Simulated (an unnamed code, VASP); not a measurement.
# Ta: VASP and the unnamed code over several settings

```
Ta
1.0
    -1.62896    1.62896    1.62896
     1.62896   -1.62896    1.62896
     1.62896    1.62896   -1.62896
Ta
1
Cartesian
  0.0000 0.0000 0.0000
```

Change from the starting cell: volume scaled by 0.96.

Single points on this cell with VASP 6.6.1 and the unnamed code. Each row is one pair of runs. Alike in all rows: spin: off; k mesh: 11 × 11 × 11; smearing: fermi-dirac, width 0.05 eV; VASP's potentials, cutoff: VASP PAW PBE potentials, release 64 (Ta_pv), 520 eV.

```csv
level,"unnamed code's potentials, cutoff","gap on the k mesh at the Fermi level (eV), VASP","gap on the k mesh at the Fermi level (eV), the unnamed code","pressure (GPa), VASP","pressure (GPa), the unnamed code"
PBE,"unnamed-code PAW, 420 eV",none,none,12.0,11.8
PBE,"unnamed-code PAW earlier set, 640 eV",none,?,12.0,?
PBE,"JTH PAW, 1290 eV",none,none,12.0,11.8
PBE,"SPMS NC, 463 eV",none,none,12.0,11.7
PBE,"PseudoDojo standard (PBE files), 789 eV",none,none,12.0,11.7
PBE,"PseudoDojo stringent (PBE files), 1796 eV",none,none,12.0,11.1
PBE,"unnamed-code NC, 1000 eV",none,none,12.0,11.6
PBEsol,"unnamed-code PAW, 420 eV",none,none,4.6,4.3
```

Question: Fill in what the unnamed code gave in row 2.

Answer: gap on the k mesh at the Fermi level (eV): none; pressure (GPa): 11.7.

A gap of «none» marks a metal or a gap that the smearing closes.

Caveats: the PAW data sets were made with another functional, which shifts forces and pressure a little (VASP); the PAW data sets come from PBE, with cores solved anew for the run's functional, which leaves a small shift of forces and pressure (unnamed code).

Wall times: PBE single point in the unnamed code (7 runs), 0.38 to 2.5 s each on 1 to 2 threads; PBEsol single point in the unnamed code, 1.5 s on one thread. They ran on various AMD EPYC, Arm Neoverse and Intel Xeon processors. Each time covers all that its run computed. The hosts were shared with other jobs. The unnamed code was a development build.
